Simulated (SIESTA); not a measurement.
A run of SIESTA 5.4.2 is set up as follows.

Contents of run.py:

```python
from ase import Atoms
from ase.calculators.siesta import Siesta
from ase.units import Ry, GPa
from ase.calculators.mixing import SumCalculator
from dftd4.ase import DFTD4
from ase.optimize import LBFGS
from ase.filters import FrechetCellFilter

atoms = Atoms(
    ['Y', 'N'],
    cell=[
        [0.0, 2.647993, 2.647993],
        [2.647993, 0.0, 2.647993],
        [2.647993, 2.647993, 0.0],
    ],
    scaled_positions=[
        [0.0, 0.0, 0.0],
        [0.25, 0.25, 0.25],
    ],
    pbc=True,
)

fdf = {
    'SCFMustConverge': False,
    'OccupationFunction': 'FD',
    'ElectronicTemperature': '0.05 eV',
    'MaxSCFIterations': '120',
    'SCF.Mixer.Method': 'Pulay',
    'SCF.Mixer.Weight': '0.25',
    'SCF.Mixer.History': '8',
    'SCF.DM.Tolerance': '5.0e-05',
    'SCF.H.Tolerance': '1.0e-03 eV',
    'WriteForces': 'true',
    'Charge.Mulliken': 'end',
    'Charge.Hirshfeld': 'end',
    'Charge.Voronoi': 'end',
    'SaveRho': 'true',
    'SaveElectrostaticPotential': 'true',
    'PAO.Basis': ['Y.1 5', 'n=4 0 2', '  3.677 0.000', 'n=5 0 2', '  9.467 0.000', 'n=4 1 2', '  4.308 0.000', 'n=5 1 1', '  9.467', 'n=4 2 2', '  8.361 0.000'],
}
calc = Siesta(
    label="YN",
    command="siesta < PREFIX.fdf > PREFIX.out",
    pseudo_path="pseudos",
    pseudo_qualifier="",
    xc=('GGA', 'PBE'),
    basis_set="DZP",
    mesh_cutoff=800 * Ry,
    energy_shift=0.003 * Ry,
    kpts=[9, 9, 9],
    spin="non-polarized",
    fdf_arguments=fdf,
)
disp = DFTD4(method="PBE")
atoms.calc = SumCalculator([calc, disp])

opt = LBFGS(FrechetCellFilter(atoms), trajectory="relax.traj")
converged = opt.run(fmax=0.01, steps=40)
print("converged:", converged)
print("cell (A):", atoms.cell.cellpar().round(5))
print("scaled positions:")
print(atoms.get_scaled_positions().round(6))
print(f"energy = {atoms.get_potential_energy():.6f} eV")
free = (calc.get_potential_energy(atoms, force_consistent=True) + disp.get_potential_energy(atoms))
print(f"free energy = {free:.6f} eV")
print("forces (eV/A):")
print(atoms.get_forces(apply_constraint=False).round(6))
print("stress (GPa, Voigt order, tension positive):", (atoms.get_stress() / GPa).round(4))
```

Potentials or basis: PseudoDojo 0.4 standard (PBE files), DZP (energy shift 0.003 Ry; two zetas on semicore shells).

The run is started by

```console
$ python run.py
```

(1) Estimate the space group after relaxing (to 0.05 Å).

(2) What does it give for the Voronoi charges?

(3) Predict the Hirshfeld charges.

## Answers

(1) F-43m (No. 216).

(2) Y +0.49; N -0.49 e.

(3) Y +0.43; N -0.43 e.

Caveat: the basis of atomic orbitals isn't converged, which shifts pressures, moduli and gaps.

Timing: the PBE+D4 cell relaxation behind this (2 atoms in its input) took 2.3 min (wall time) on one thread of AMD EPYC 9R45 (Zen 5). The host was shared, so the time is rough.
